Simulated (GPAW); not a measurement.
Wanted: an ASE script for a GPAW 26.7.0 run.

- Task: single point
- Functional: PBE
- Potentials or basis: GPAW PAW data sets (gpaw-data 1.2.1)
- Cutoff: 600 eV
- Basis: pw
- k mesh: 8 × 8 × 8
- Occupations: gaussian, width 0.028 eV
- Spin: no spin polarisation
- Maxiter: 150

The structure of InTe lies in InTe.xyz:

```xyz
2
Lattice="0.0000000000 3.0800000000 3.0800000000 3.0800000000 0.0000000000 3.0800000000 3.0800000000 3.0800000000 0.0000000000" Properties=species:S:1:pos:R:3 pbc="T T T"
Te     3.0800000000      3.0800000000      3.0800000000
In     0.0000000000      0.0000000000      0.0000000000
```

These files were run (other wordings do the same):

run.py

```python
from ase.dft.bandgap import bandgap
from ase.io import read, write
from ase.units import Bohr, GPa
from gpaw import GPAW, PW
from gpaw.elf import elf_from_dft_calculation

atoms = read('InTe.xyz')

calc = GPAW(mode=PW(600),
            xc='PBE',
            kpts={'size': (8, 8, 8), 'gamma': True},
            occupations={'name': 'methfessel-paxton', 'order': 0, 'width': 0.028000000000000004},
            nbands=18,
            convergence={'density': 1e-05, 'energy': 1e-05},
            maxiter=150,
            txt='gpaw.txt')
atoms.calc = calc
energy = atoms.get_potential_energy()
forces = atoms.get_forces()
stress = atoms.get_stress()
calc.write('gs.gpw')
write('result.traj', atoms)
print(f'Energy: {energy:.6f} eV')
print('Forces (eV/A):')
print(forces.round(4))
print('Stress (GPa):', (stress / GPa).round(3))
print('Fermi level:', round(calc.get_fermi_level(), 4), 'eV')
print(f'Gap: {bandgap(calc)[0]:.4f} eV, direct: {bandgap(calc, direct=True)[0]:.4f} eV')

# fields on the real-space grid
write('density.cube', atoms, data=calc.get_pseudo_density() * Bohr**3)
write('potential.cube', atoms, data=calc.get_electrostatic_potential())
write('elf.cube', atoms, data=elf_from_dft_calculation(calc).data)
```

Potentials or basis: GPAW PAW data sets (gpaw-data 1.2.1), pw.

Launch:

```console
$ OMP_NUM_THREADS=1 python run.py
```

Results of the run:

```yaml
Pressure: 2.6 GPa
Band_gap_on_the_k_mesh: none (metal or under the smearing width)
```

Run time: 16 s on 1 thread of Arm Neoverse V1 (shared host), peak memory 0.17 GiB.
